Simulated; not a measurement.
A run of the program is set up as follows.

File input.yaml:

```yaml
crystal:
  lattice:
    - [4.2121535368, 0.0, 0.0]
    - [-2.1060767684, 3.6478319675, 0.0]
    - [0.0, 0.0, 5.17238445]
  atoms:
    - { symbol: Pd, position: [0.666454, 0.328305, 0.848365] }
    - { symbol: Pd, position: [0.345968, 0.668685, 0.152491] }
    - { symbol: Al, position: [0.675133, 0.327305, 0.355502] }
    - { symbol: Al, position: [0.333049, 0.664458, 0.649828] }
    - { symbol: Al, position: [-0.000242, -0.008832, -0.000206] }
hamiltonian:
  xc: pbe
  pseudopotentials: { kind: paw }
kpoints:
  mp_grid: { grid: [7, 7, 5] }
scf:
  occupations: { method: fermi_dirac, width: 0.05 }
output:
  forces: true
  stress: true
  eigenvalues: true
```

Potentials or basis: built-in PAW.

Run with:

```bash
$ dft run input.yaml --threads 2 --pin off --max-ram 5120MiB --backend cpu --events-out ev --progress --plain --runs-dir out
```

What does it give for the largest force?

0.631 eV/Å.

What does it give for the pressure?

3.3 GPa.

Predict the band gap on the k mesh.

none (metal or under the smearing width).

Forces in eV/Å, atoms in the order of the input:
```
Pd   0.093  0.020 -0.373
Pd  -0.214 -0.268  0.529
Al  -0.087  0.073  0.173
Al   0.089 -0.063 -0.351
Al   0.120  0.238  0.022
```

Run time: the PBE single point behind this (5 atoms in its input) needed 12 s of wall time on 2 threads of Arm Neoverse V2, with a peak memory of 0.44 GiB. The host was shared, and the program was a development build.
